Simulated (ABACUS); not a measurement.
# FeSi2 (Linzhiite) (P4/mmm) in ABACUS: a series of runs, part 2 of 2

ABACUS 3.10.1. The steps go on from the part before.

### 4 Relaxation of cell and atoms, r2SCAN, collinear spin, ferromagnetic start

Input file INPUT:

```
INPUT_PARAMETERS
suffix              FeSi2
calculation         cell-relax
basis_type          pw
pseudo_dir          ./
symmetry            1
dft_functional      MGGA_X_R2SCAN+MGGA_C_R2SCAN
ecutwfc             104
pseudo_rcut         10
nspin               2
nbands              18
ks_solver           dav
smearing_method     fd
smearing_sigma      0.00367493
scf_thr             1e-08
scf_nmax            100
mixing_type         broyden
mixing_beta         0.4
cal_force           1
cal_stress          1
mixing_tau          1
relax_nmax          60
force_thr_ev        0.01
relax_method        cg
out_stru            1
stress_thr          0.2
kpar                4
```

Input file STRU:

```
ATOMIC_SPECIES
Fe 55.8450 Fe_ONCV_PBE-1.2.upf
Si 28.0850 Si_ONCV_PBE-1.2.upf

LATTICE_CONSTANT
1.8897261246

LATTICE_VECTORS
2.6840000000 0.0000000000 0.0000000000
0.0000000000 2.6840000000 0.0000000000
0.0000000000 0.0000000000 5.1280000000

ATOMIC_POSITIONS
Direct

Fe
0.0
1
0.0000000000 0.0000000000 0.0000000000 1 1 1 mag 3

Si
0.0
2
0.5000000000 0.5000000000 0.7300000000 1 1 1 mag 0
0.5000000000 0.5000000000 0.2700000000 1 1 1 mag 0
```

Input file KPT:

```
K_POINTS
0
Gamma
6 6 3 0 0 0
```

Potentials or basis: SG15 ONCV 1.2 PBE, plane waves.

Run with:

```bash
OMP_NUM_THREADS=1 mpirun -np 4 abacus > log
```

running log:

```text
ABACUS v3.10.1

               Atomic-orbital Based Ab-initio Computation at UStc

 ------------------------------------------------------------------------------------

 READING GENERAL INFORMATION
                           global_out_dir = OUT.FeSi2/
                           global_in_card = INPUT
                               pseudo_dir = ./
                              orbital_dir =
                                    DSIZE = 4
                                    GSIZE = 1

 READING UNITCELL INFORMATION
                                    ntype = 2
                  lattice constant (Bohr) = 1.88973
              lattice constant (Angstrom) = 1

 READING ATOM TYPE 1
                               atom label = Fe
                      L=0, number of zeta = 1
                      L=1, number of zeta = 1
                      L=2, number of zeta = 1
             number of atom for this type = 1
               magnetization of element 1 = 3

 READING ATOM TYPE 2
                               atom label = Si
                      L=0, number of zeta = 1
                      L=1, number of zeta = 1
                      L=2, number of zeta = 1
             number of atom for this type = 2
               magnetization of element 2 = 0

                        TOTAL ATOM NUMBER = 3
DIRECT COORDINATES
    atom                   x                   y                   z     mag                  vx                  vy                  vz
taud_Fe1            0.0000000000        0.0000000000        0.0000000000  3.0000        0.0000000000        0.0000000000        0.0000000000
taud_Si1            0.5000000000        0.5000000000        0.7300000000  0.0000        0.0000000000        0.0000000000        0.0000000000
taud_Si2            0.5000000000        0.5000000000        0.2700000000  0.0000        0.0000000000        0.0000000000        0.0000000000
[... 171 lines left out ...]
       minimum distributed K point number = 5
[... stars of the k points ...]
                             nks(nspin=2) = 10
                          nkstot(nspin=2) = 40

[... K-POINTS CARTESIAN COORDINATES: 10 rows ...]

[... K-POINTS DIRECT COORDINATES: 10 rows ...]

 SETUP PLANE WAVES FOR WAVE FUNCTIONS
     energy cutoff for wavefunc (unit:Ry) = 104
              fft grid for wave functions = [ 36, 36, 64 ]
                    number of plane waves = 5345
                         number of sticks = 241

 PARALLEL PW FOR WAVE FUNCTIONS
     PROC   COLUMNS(POT)             PW
        1            241           5345
 --------------- sum -------------------
        1            241           5345

 SETUP NONLOCAL PSEUDOPOTENTIALS IN PLANE WAVE BASIS
 Fe non-local projectors:
 projector 1 L=0
 projector 2 L=0
 projector 3 L=1
 projector 4 L=1
 projector 5 L=2
 projector 6 L=2
 Si non-local projectors:
 projector 1 L=0
 projector 2 L=0
 projector 3 L=1
 projector 4 L=1
      TOTAL NUMBER OF NONLOCAL PROJECTORS = 34

 Init Non-Local PseudoPotential table :
 Init Non-Local-Pseudopotential done.

                                     npwx = 4491

 -------------------------------------------
 STEP OF RELAXATION : 1
 -------------------------------------------
                                 init_chg = atomic

 PW ALGORITHM --------------- ION=   1  ELEC=   1--------------------------------
          total magnetism (Bohr mag/cell) = 1.34188
       absolute magnetism (Bohr mag/cell) = 1.70564
                        nelec for spin up = 12.6709
                      nelec for spin down = 11.3291
[... 931 lines left out ...]
       5       0.852391       0.037037
       6       5.610810       0.037037
[... 10 lines left out ...]
      17      22.897053       0.000000
      18      23.202044       0.000000

SPIN DOWN :
 1/5 kpoint (Cartesian) = 0.00000 0.00000 0.00000 (4491 pws)
       1     -75.965256       0.009259
       2     -40.787382       0.009259
       3     -40.787382       0.009259
       4     -40.719549       0.009259
       5      -0.348432       0.009259
       6       4.738663       0.009259
[... 35 lines left out ...]
 Largest gradient in stress is 0.069540 kbar.
 Threshold is 0.200000 kbar.

 Relaxation is converged!

 --------------------------------------------
 !FINAL_ETOT_IS -3435.4611765131080574 eV
 --------------------------------------------
```

Results:

| Property | Result |
| --- | --- |
| Free energy | -3435.4612 eV |
| Relaxed volume | 12.33 Å³/atom |
| Relaxed cell | a = 2.694 Å, b = 2.694 Å, c = 5.097 Å, α = 90.00°, β = 90.00°, γ = 90.00° |
| Space group after relaxing (to 0.05 Å) | P4/mmm (No. 123) |
| Energy gained by relaxing | 1.0 meV/atom |
| Ionic steps | 7 |
| Pressure after relaxing | 0.0 GPa |
| Band gap on the k mesh | none (metal or under the smearing width) |
| Net moment | 0.20 μB per cell |
| Absolute moment | 0.35 μB per cell |

The path:
| step | energy change (eV) | largest force (eV/Å) | pressure (GPa) | volume (Å³) |
| --- | --- | --- | --- | --- |
| 1 | 0.0000 | 0.1546 | 0.22 | 36.94 |
| 2 | -0.0019 | 0.1770 | -0.30 | 37.03 |
| 3 | -0.0030 | 0.0482 | -0.12 | 37.00 |
| 4 | -0.0031 | 0.0099 | 0.27 | 36.95 |
| 5 | -0.0031 | 0.0088 | 0.14 | 36.97 |
| 6 | -0.0031 | 0.0058 | -0.07 | 37.01 |
| 7 | -0.0031 | 0.0001 | 0.00 | 37.00 |

Final structure:
```cif
data_structure
_symmetry_space_group_name_H-M 'P 1'
_symmetry_Int_Tables_number 1
_cell_length_a 2.6940
_cell_length_b 2.6940
_cell_length_c 5.0974
_cell_angle_alpha 90.000
_cell_angle_beta 90.000
_cell_angle_gamma 90.000
_cell_volume 37.00
loop_
_atom_site_label
_atom_site_type_symbol
_atom_site_fract_x
_atom_site_fract_y
_atom_site_fract_z
_atom_site_occupancy
Fe1 Fe 0.00000 0.00000 0.00000 1
Si1 Si 0.50000 0.50000 0.72940 1
Si2 Si 0.50000 0.50000 0.27060 1
```

Caveat: the k mesh is coarse (spacing up to 0.41 Å⁻¹), so the values aren't converged; the potentials were made for another functional, which shifts forces and pressure.

### 5 The runs side by side

| task | level | cell | max steps of the relaxation | force threshold | optimiser | stress threshold | gap on the mesh (eV) | pressure (GPa) | moment (μB) | largest force (eV/Å) |
| --- | --- | --- | --- | --- | --- | --- | --- | --- | --- | --- |
| single point | rSCAN | as given | - | - | - | - | none | 0.1 | 0.20 | 0.20 |
| single point | r2SCAN | as given | - | - | - | - | none | 0.2 | 0.20 | 0.15 |
| relaxation of cell and atoms | r2SCAN | relaxed | 60 | 0.01 eV/Å | cg | 0.2 kbar | none | 0.0 | 0.20 | - |

Alike in all rows: potentials or basis SG15 ONCV 1.2 PBE, plane waves; spin collinear, ferromagnetic start; k mesh 6 × 6 × 3; cutoff (eV) 1415; smearing fermi-dirac 0.05 eV; the mesh is coarse, so values aren't converged.

Caveats: all runs use coarse meshes; the potentials were made for another functional, which shifts forces and pressure.

Absolute energies hang on the potentials; compare differences alone.
